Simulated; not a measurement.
Crystal: Ta2O5.

```
CELL_PARAMETERS angstrom
3.84141 0.00000 0.00000
0.00000 3.86272 0.00000
-1.81894 0.00000 6.52896
ATOMIC_POSITIONS crystal
Ta 0.35047 0.00000 0.20869
Ta 0.64953 0.00000 0.79131
O 0.50000 0.00000 0.50000
O 0.81024 0.00000 0.12938
O 0.18976 0.00000 0.87062
O 0.33788 0.50000 0.20167
O 0.66212 0.50000 0.79833
```

The cell comes from a database or a generator and needn't be the stable form of this composition.

```yaml
Program: an electronic-structure code
Task: relaxation of cell and atoms
Functional: BLYP
Dispersion: D3(BJ)
Potentials_or_basis: built-in PAW
Cutoff: "420 eV (not typed: the program's choice for these potentials)"
k_mesh: 7 × 7 × 4
Occupations: fermi-dirac, width 0.05 eV
Spin: no spin polarisation
```

At the start: volume 13.84 Å³/atom.

Question: Where does the relaxation end?

Answer: It ends after 9 steps and the volume is 14.09 Å³/atom (+1.8 %); space group Cmmm (No. 65, to 0.05 Å).

The path:
```tsv
step	energy change (eV)	largest force (eV/Å)	volume (Å³)
1	0.0000	0.1184	96.88
2	-0.0126	0.0362	98.80
3	-0.0144	0.0305	98.57
4	-0.0149	0.0887	98.54
5	-0.0152	0.0202	98.50
6	-0.0150	0.0011	98.55
7	-0.0237	0.0016	98.55
8	-0.0235	0.0008	98.61
9	-0.0238	0.0008	98.61
```

Final structure:
```cif
data_structure
_symmetry_space_group_name_H-M 'P 1'
_symmetry_Int_Tables_number 1
_cell_length_a 3.8551
_cell_length_b 3.8848
_cell_length_c 6.8565
_cell_angle_alpha 90.000
_cell_angle_beta 106.186
_cell_angle_gamma 90.000
_cell_volume 98.61
loop_
_atom_site_label
_atom_site_type_symbol
_atom_site_fract_x
_atom_site_fract_y
_atom_site_fract_z
_atom_site_occupancy
Ta1 Ta 0.35438 0.00000 0.20982 1
Ta2 Ta 0.64562 0.00000 0.79018 1
O1 O 0.50000 0.00000 0.50000 1
O2 O 0.81452 0.00000 0.13031 1
O3 O 0.18548 0.00000 0.86969 1
O4 O 0.34981 0.50000 0.20330 1
O5 O 0.65019 0.50000 0.79670 1
```

Caveat: the plane-wave basis is chosen anew once the cell has moved, so the energies of steps on either side of that aren't comparable; the pressure holds a Pulay correction of +0.7 GPa for the finite cutoff; the PAW data sets come from PBE, with cores solved anew for the run's functional, which leaves a small shift of forces and pressure.

Run time: the BLYP+D3(BJ) cell relaxation behind this (7 atoms in its input) took 32 s of wall time on 4 threads of Arm Neoverse V1, with a peak memory of 0.51 GiB. Launch command: `dft run input.yaml --threads 4 --pin off --max-ram 11264MiB --backend cpu --events-out ev --progress --plain --runs-dir out`. The host was shared, so the time is rough. The program was a development build.
